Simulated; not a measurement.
## CsAu: band structure with PBE

CsAu:

```
CELL_PARAMETERS angstrom
4.25800 0.00000 0.00000
0.00000 4.25800 0.00000
0.00000 0.00000 4.25800
ATOMIC_POSITIONS crystal
Au 0.00000 0.00000 0.00000
Cs 0.50000 0.50000 0.50000
```

```yaml
Program: an electronic-structure code
Task: band structure
Functional: PBE
Potentials_or_basis: all-electron LAPW, scalar-relativistic
Cutoff: 123 eV (chosen from the basis error)
Basis_error_allowed: 0.001 eV/atom
k_mesh: 6 × 6 × 6
Occupations: fermi-dirac, width 0.05 eV
Spin: no spin polarisation
```

* Pressure: 1.0 GPa
* Band gap on the k mesh: 0.97 eV, indirect (least direct gap 1.58 eV)
* Band gap along the path: 0.97 eV, indirect (least direct gap 1.58 eV)

Levels at the corners of the path, in eV from the valence-band top:
```
point  band 28  band 29  band 30  band 31  band 32  band 33
    Γ    -2.11    -2.11    -2.11     4.04     4.04     6.49
    X    -2.09    -2.07    -0.89     0.97     4.02     4.48
    M    -2.27    -1.88    -1.15     3.55     3.55     4.49
    Γ    -2.11    -2.11    -2.11     4.04     4.04     6.49
    R    -1.87    -1.87     0.00     1.58     1.58     1.58
    X    -2.09    -2.07    -0.89     0.97     4.02     4.48
```

It took 10 s on 1 thread of Intel(R) Xeon(R) Processor @ 2.70GHz, on a shared host, peak memory 0.3 GiB.

Caveat: spin-orbit coupling is left out, which moves the levels of the heavy elements.
